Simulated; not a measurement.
# Zr: equation of state with RPBE

Zr:

```
Zr
1.0
    -1.81000    1.81000    1.81000
     1.81000   -1.81000    1.81000
     1.81000    1.81000   -1.81000
Zr
1
Direct
  0.00000 0.00000 0.00000
```

This isn't the form of Zr at room conditions, which is hcp.

```
Program             : unnamed code
Task                : equation of state
Functional          : RPBE
Potentials or basis : built-in PAW
Cutoff              : 420 eV
Density cutoff      : 1680 eV
k mesh              : 10 × 10 × 10
Occupations         : fermi-dirac, width 0.05 eV
Spin                : no spin polarisation
```

* Equilibrium volume: 23.37 Å³/atom
* Bulk modulus: 80 GPa
* Pressure derivative of the bulk modulus: 2.8

Energy against volume, from the lowest point:
```
volume (Å³/atom)  energy (meV/atom)
          22.296              12.88
          22.770               3.75
          23.245               0.00
          23.719               1.14
          24.193               6.80
          24.668              16.69
          25.142              30.50
```

All runs of the series together: 3.6 s on 2 threads of Arm Neoverse V2, with other jobs on the host.

Caveat: the potentials were made for another functional, which shifts forces and pressure.
